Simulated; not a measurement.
KO3I (started from an entry of an open crystallographic database), relaxed with r2SCAN. Space group R3m (No. 160), trigonal; a = 6.239 Å, c = 7.950 Å in the conventional setting, 17.87 Å³ an atom. Around K lie 9 O at 2.94–3.17 Å; around I lie 3 O at 1.82 Å; around O lie 1 I at 1.82 Å and 3 K at 2.94–3.17 Å.

The axes x, y and z are those of this cell:
```
K I O
1.0
     3.11966    1.80113    2.65007
    -3.11966    1.80113    2.65007
     0.00000   -3.60227    2.65007
K I O
1 1 3
Direct
  0.00236 0.00236 0.00236
  0.50663 0.50663 0.50663
  0.54703 0.10185 0.54703
  0.54703 0.54703 0.10185
  0.10185 0.54703 0.54703
```

Unstrained: With PBE the gap is 2.600 eV and direct, at T. With r2SCAN the gap is 2.930 eV and direct, at T. HSE06 gives a direct gap of 3.641 eV at T. Meshes: PBE 6×6×6, r2SCAN 6×6×6, HSE06 4×4×4. Strains are changes of length per length. After each strain the atoms were relaxed again with r2SCAN in this cell and within any symmetry left, so distortions that break it or need a larger cell weren't tested; points keep the names that they have in the unstrained zone. Calculated for a static, non-magnetic cell.

Question: Apply epitaxial +1.88 % in the xy plane, free normal strain -2.36 %. How far does the gap move, against the unstrained cell?

Answer: PBE: the gap goes from 2.600 to 2.841 eV (+0.242 eV). r2SCAN: the gap goes from 2.930 to 3.183 eV (+0.253 eV). HSE06: the gap goes from 3.641 to 3.906 eV (+0.266 eV). The r2SCAN energy rises by 1.8 meV an atom.

Question: Apply uniaxial +4.46 % along y, other directions held. How far does the gap move, against the unstrained cell?

Answer: PBE: the gap goes from 2.600 to 2.896 eV (+0.296 eV). r2SCAN: the gap goes from 2.930 to 3.242 eV (+0.312 eV). HSE06: the gap goes from 3.641 to 3.980 eV (+0.339 eV). The r2SCAN energy rises by 4.9 meV an atom.

Question: Apply uniaxial +4.74 % along z, other directions held. How far does the gap move, against the unstrained cell?

Answer: PBE: the gap goes from 2.600 to 2.706 eV (+0.106 eV). r2SCAN: the gap goes from 2.930 to 3.042 eV (+0.112 eV). HSE06: the gap goes from 3.641 to 3.779 eV (+0.139 eV). The r2SCAN energy rises by 2.9 meV an atom.

Spin-orbit coupling is left out, which matters wherever the heavy atoms make up the band edges.

The meshes of the hybrids are coarse, so their gaps aren't converged to the digits shown.

Wall times with 5 atoms in the input: PBE single point (4 runs), 4.5 to 11 s each; r2SCAN single point (4 runs), 12 to 25 s each; HSE06 single point (4 runs), 89 s to 2.1 min each. They ran on 4 threads of Arm Neoverse N1. Launch command: `dft run input.yaml --threads 4 --pin off --max-ram 4608MiB --backend cpu --events-out ev --progress --plain --runs-dir out`. This isn't a like-for-like benchmark. The hosts were shared, and the program was a development build.
